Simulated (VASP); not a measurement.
# ZrH2 (Fm-3m) in VASP: a series of runs, part 2 of 2

VASP 6.6.1. The steps go on from the part before.

### Step 3. Core levels, optB88-vdW

Contents of INCAR:

```
PREC     = Accurate       # precision mode
ENCUT    = 800            # plane-wave cutoff, eV
EDIFF    = 1E-5           # SCF threshold, eV
ISMEAR   = 0              # smearing method
SIGMA    = 0.01           # smearing width, eV
LREAL    = False          # projectors in reciprocal space
LASPH    = True           # aspherical terms in the spheres
NELM     = 80             # most SCF steps
ALGO     = Normal         # electronic algorithm
ISIF     = 2              # what is computed and relaxed
LWAVE    = False          # write WAVECAR
LCHARG   = False          # write CHGCAR
GGA      = BO             # functional
LUSE_VDW = True         
AGGAC    = 0.0          
PARAM1   = 0.1833333333 
PARAM2   = 0.22         
ICORELEVEL= 1
```

Contents of KPOINTS:

```
Automatic mesh
0
Gamma
  10 10 10
```

Contents of POSCAR:

```
ZrH2
1.0
    0.0000000000      2.4092250000      2.4092250000
    2.4092250000      0.0000000000      2.4092250000
    2.4092250000      2.4092250000      0.0000000000
Zr H
1 2
Direct
    0.0000000000      0.0000000000      0.0000000000
    0.2500000000      0.2500000000      0.2500000000
    0.7500000000      0.7500000000      0.7500000000
```

Potentials or basis: VASP PAW PBE potentials, release 64 (Zr_sv, H).

The run is started by

```console
$ cat potpaw_PBE.64/Zr_sv/POTCAR potpaw_PBE.64/H/POTCAR > POTCAR
$ mpirun -np 1 vasp_std > vasp.out
```

OUTCAR:

```text
PREC = Accurate
   ENCUT = 800
   EDIFF = 1E-5
   ISMEAR = 0
   LREAL = False
   LASPH = True
   NELM = 80
   ISIF = 2
   GGA = BO

 ion  position               nearest neighbor table
   1  0.000  0.000  0.000-   3 2.09   3 2.09   3 2.09   2 2.09   3 2.09   2 2.09   2 2.09   2 2.09

   2  0.250  0.250  0.250-   1 2.09   1 2.09   1 2.09   1 2.09
   3  0.750  0.750  0.750-   1 2.09   1 2.09   1 2.09   1 2.09

  LATTYP: Found a face centered cubic cell.
 ALAT       =     4.8184500000

  Lattice vectors:

 A1 = (   0.0000000000,   2.4092250000,   2.4092250000)
 A2 = (   2.4092250000,   0.0000000000,   2.4092250000)
 A3 = (   2.4092250000,   2.4092250000,   0.0000000000)

Analysis of symmetry for initial positions (statically):
=====================================================================
 Subroutine PRICEL returns:
 Original cell was already a primitive cell.

 Routine SETGRP: Setting up the symmetry group for a
 face centered cubic supercell.

 Subroutine GETGRP returns: Found 48 space group operations
 (whereof 48 operations were pure point group operations)
 out of a pool of 48 trial point group operations.

The static configuration has the point symmetry O_h .

Analysis of symmetry for dynamics (positions and initial velocities):
=====================================================================
 Subroutine PRICEL returns:
 Original cell was already a primitive cell.

 Routine SETGRP: Setting up the symmetry group for a
 face centered cubic supercell.

 Subroutine GETGRP returns: Found 48 space group operations
 (whereof 48 operations were pure point group operations)
 out of a pool of 48 trial point group operations.

The dynamic configuration has the point symmetry O_h .

 Subroutine INISYM returns: Found 48 space group operations
 (whereof 48 operations are pure point group operations),
 and found     1 'primitive' translations

----------------------------------------------------------------------------------------

                                     Primitive cell

  volume of cell :      27.9680

  direct lattice vectors                    reciprocal lattice vectors
     0.000000000  2.409225000  2.409225000    -0.207535618  0.207535618  0.207535618
     2.409225000  0.000000000  2.409225000     0.207535618 -0.207535618  0.207535618
     2.409225000  2.409225000  0.000000000     0.207535618  0.207535618 -0.207535618

  length of vectors
     3.407158670  3.407158670  3.407158670     0.359462235  0.359462235  0.359462235

  position of ions in fractional coordinates (direct lattice)
     0.000000000  0.000000000  0.000000000
     0.250000000  0.250000000  0.250000000
     0.750000000  0.750000000  0.750000000

  ion indices of the primitive-cell ions
   primitive index   ion index
                 1           1
                 2           2
                 3           3

----------------------------------------------------------------------------------------

 KPOINTS: Automatic mesh

Automatic generation of k-mesh.
 Grid dimensions read from file:
 generate k-points for:   10   10   10

 Generating k-lattice:

[... 42 lines left out ...]
 [... further k-points ...]
   k-points           NKPTS =     47   k-points in BZ     NKDIM =     47   number of bands    NBANDS=     11
   number of dos      NEDOS =    301   number of ions     NIONS =      3
   total plane-waves  NPLWV =  32768
   dimension x,y,z NGX =    32 NGY =   32 NGZ =   32
   dimension x,y,z NGXF=    64 NGYF=   64 NGZF=   64
   ions per type =               1   2
   NGX,Y,Z   is equivalent  to a cutoff of  15.61, 15.61, 15.61 a.u.
   NGXF,Y,Z  is equivalent  to a cutoff of  31.23, 31.23, 31.23 a.u.
 SYSTEM =  unknown system
   PREC   = accura    normal or accurate (medium, high low for compatibility)
   ISTART =      0    job   : 0-new  1-cont  2-samecut
   ICHARG =      2    charge: 1-file 2-atom 10-const
   ISPIN  =      1    spin polarized calculation?
   LNONCOLLINEAR =      F non collinear calculations
   LSORBIT =      F    spin-orbit coupling
   LASPH  =      T    aspherical Exc in radial PAW
   ENCUT  =  800.0 eV  58.80 Ry    7.67 a.u.   7.86  7.86  7.86*2*pi/ulx,y,z
   NELM   =     80;   NELMIN=  2; NELMDL= -5     # of ELM steps
   EDIFF  = 0.1E-04   stopping-criterion for ELM
   LREAL  =      F    real-space projection
   EDIFFG = 0.1E-03   stopping-criterion for IOM
   NSW    =      0    number of steps for IOM
   IBRION =     -1    ionic relax: 0-MD 1-quasi-New 2-CG
   NFREE  =      0    steps in history (QN), initial steepest desc. (CG)
   ISIF   =      2    stress and relaxation
   ISYM   =      2    0-nonsym 1-usesym 2-fastsym
   POTIM  = 0.5000    time-step for ionic-motion
   TEBEG  =    0.0;   TEEND  =   0.0 temperature during run
   PSTRESS=    0.0 pullay stress
   NELECT =      14.0000    total number of electrons
   NUPDOWN=      -1.0000    fix difference up-down
   EMIN   =  10.00;   EMAX   =-10.00  energy-range for DOS
   EFERMI =   0.00;   METHOD = LEGACY
   ISMEAR =     0;   SIGMA  =   0.01  broadening in eV -4-tet -1-fermi 0-gaus
   EFERMI_NEDOS =   21; number of points for ismear=-14 and -15
   IALGO  =     38    algorithm
   IMIX   =      4    mixing-type and parameters
     AMIX     =   0.40;   BMIX     =  1.00
     AMIX_MAG =   1.60;   BMIX_MAG =  1.00
  volume/ion in A,a.u.               =       9.32        62.91
  Fermi-wavevector in a.u.,A,eV,Ry     =   1.299861  2.456381 22.988919  1.689638
  Thomas-Fermi vector in A             =   2.431097
   LORBIT       =      0    0 simple, 1 ext, 2 COOP (PROOUT), +10 PAW based schemes
   GGA     = BO    functional components
   LHFCALC =     F    Hartree Fock is set to
   AEXX    =    0.0000 exact exchange contribution
   IVDW_NL    =     1    kernel type
   BPARAM     = 6.3000
   IVDW    =     0    specifies the selected vdW correction
   LEPSILON=     F    determine dielectric tensor
   LRPA    =     F    only Hartree local field effects (RPA)
 non-spin polarized calculation
 Gauss-broadening in eV      SIGMA  =   0.01
  energy-cutoff  :      800.00
  volume of cell :       27.97
 maximum number of plane-waves:      1459
   NGX = 15   NGY = 15   NGZ = 15

 number of electron      14.0000000 magnetization

 Free energy of the ion-electron system (eV)
  ---------------------------------------------------
  ext. energy  EPLUGINS =         0.00000000
  ---------------------------------------------------
  free energy    TOTEN  =       -14.35664818 eV

  energy without entropy =      -14.35646391  energy(sigma->0) =      -14.35655605

 the core state eigenenergies are
   1-  1s -17807.9983  2s  -2455.2562  2p  -2187.7578  3s   -390.5935  3p   -303.4772
       3d   -160.5781
   2-
   3-

 E-fermi :   8.3750     XC(G=0): -11.0902

 val. band max:        8.3721206074   @ k =   0.5000   0.1000   0.0000
 cond. band min:       8.3841538361   @ k =  -0.1000   0.1000   0.0000
 fundamental gap:      0.0120332288
 Fermi energy:         8.3750202339

 k-point     1 :       0.0000    0.0000    0.0000
  band No.  band energies     occupation
      1     -41.0713      2.00000
      2     -18.8243      2.00000
      3     -18.8243      2.00000
      4     -18.8243      2.00000
      5      -1.2781      2.00000
      6       6.6874      2.00000
      7       8.0592      2.00000
      8       8.0592      2.00000
      9       8.0592      2.00000
     10      10.5012      0.00000
     11      10.5012      0.00000
[... 267 lines left out ...]
 k-point    21 :      -0.3000    0.2000    0.0000
  band No.  band energies     occupation
      1     -40.9978      2.00000
      2     -19.3074      2.00000
      3     -19.0578      2.00000
      4     -18.9028      2.00000
      5       1.3824      2.00000

------------------------ aborting loop because EDIFF is reached ----------------------------------------

  FORCE on cell =-STRESS in cart. coord.  units (eV):
  Direction    XX          YY          ZZ          XY          YZ          ZX
  --------------------------------------------------------------------------------------
  -------------------------------------------------------------------------------------
  Total       -0.1402113     -0.1402113     -0.1402113     -0.0000000     -0.0000000      0.0000000
  in kB       -8.0321466     -8.0321466     -8.0321466     -0.0000000     -0.0000000      0.0000000
  external PRESSURE =      -8.0321466 kB  Pullay stress =       0.0000000 kB

 VOLUME and BASIS-vectors are now :
 -----------------------------------------------------------------------------
  energy-cutoff  :      800.00
  volume of cell :       27.97
      direct lattice vectors                 reciprocal lattice vectors
     0.000000000  2.409225000  2.409225000    -0.207535618  0.207535618  0.207535618
     2.409225000  0.000000000  2.409225000     0.207535618 -0.207535618  0.207535618
     2.409225000  2.409225000  0.000000000     0.207535618  0.207535618 -0.207535618

 POSITION                                       TOTAL-FORCE (eV/Angst)
 -----------------------------------------------------------------------------------
      0.00000      0.00000      0.00000         0.000000      0.000000     -0.000000
      1.20461      1.20461      1.20461         0.000000      0.000000     -0.000000
      3.61384      3.61384      3.61384        -0.000000     -0.000000      0.000000
 -----------------------------------------------------------------------------------
    total drift:                                0.000000     -0.000000      0.000000

  FREE ENERGIE OF THE ION-ELECTRON SYSTEM (eV)
  ---------------------------------------------------
  free  energy   TOTEN  =       -14.3566481812 eV

  energy  without entropy=      -14.3564639088  energy(sigma->0) =      -14.35655605

Total vdW correction in eV:      1.7510371
```

Wall time 22 s (1 thread of AMD EPYC 9R45 (Zen 5), shared host); peak memory 0.36 GiB.

Results:

- Free energy: -14.3566 eV
- Pressure: -0.8 GPa
- Band gap on the k mesh: none (metal or under the smearing width)

Caveat: the PAW data sets were made with another functional, which shifts forces and pressure a little.

### Step 4. For comparison

An earlier run on the cell as given: functional PBE; potentials or basis VASP PAW PBE potentials, release 64 (Zr_sv, H); cutoff 520 eV; k mesh 10 × 10 × 10; occupations fermi-dirac, width 0.05 eV; no spin polarisation.

- Pressure: -0.9 GPa
- Band gap on the k mesh: none (metal or under the smearing width)

### Step 5. Overview

```tsv
task	level	spin	cell	k mesh	cutoff (eV)	smearing	other keys	gap on the mesh (eV)	pressure (GPa)
electric field gradients	TPSS	SOC, no magnetisation	volume scaled by 0.88	7 × 7 × 7	520	gaussian 0.1 eV	-	-	19.4
core levels	optB88-vdW	off	as given	10 × 10 × 10	800	gaussian 0.01 eV	ENCUT = 800; EDIFF = 1e-05	none	-0.8
single point	PBE	off	as given	10 × 10 × 10	520	fermi-dirac 0.05 eV	-	none	-0.9
```

Alike in all rows: potentials or basis VASP PAW PBE potentials, release 64 (Zr_sv, H).

Caveats: the PAW data sets were made with another functional, which shifts forces and pressure a little (some runs).

Absolute energies hang on the potentials; compare differences alone.
